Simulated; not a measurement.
**Zr, hcp: geometry optimisation**

Computed with an electronic-structure code, DFT, BLYP, plane waves (420 eV) with PAW, scalar-relativistic. The PAW files were generated under PBE, with cores re-solved for the functional.

k-point mesh 11×11×6, Fermi-Dirac smearing 0.1 eV, no spin polarisation. Cell and atoms relax.

Starting structure:

```xyz
2
Lattice="3.2320 0.0000 0.0000 -1.6160 2.7990 0.0000 0.0000 0.0000 5.1470" Properties=species:S:1:pos:R:3 pbc="T T T"
Zr    0.0000    1.8660    1.2868
Zr    1.6160    0.9330    3.8603
```

The pressure at the start is 3.6 GPa. By how much does the volume change?

From 23.28 to 24.18 Å³ per atom, 3.9 %. The final cell has a = 3.267 Å, c = 5.233 Å (c/a = 1.602).

How much energy does the relaxation gain?

10.1 meV per atom.

Path of the relaxation (the plane waves are chosen anew near the end, which can shift the energy a little):

```tsv
step	E − E(final) (meV/atom)	V (Å³/atom)	P (GPa)	max force (eV/Å)
0	10.14	23.281	3.61	0.000
1	0.16	24.161	0.08	0.000
2	0.15	24.182	0.00	0.000
3	0.00	24.182	0.00	0.000
```

Time and hardware: a run of the BLYP relaxation behind this (2 atoms in its input) took 2.2 s of wall time on 4 threads (processor not recorded). The program was a development build.
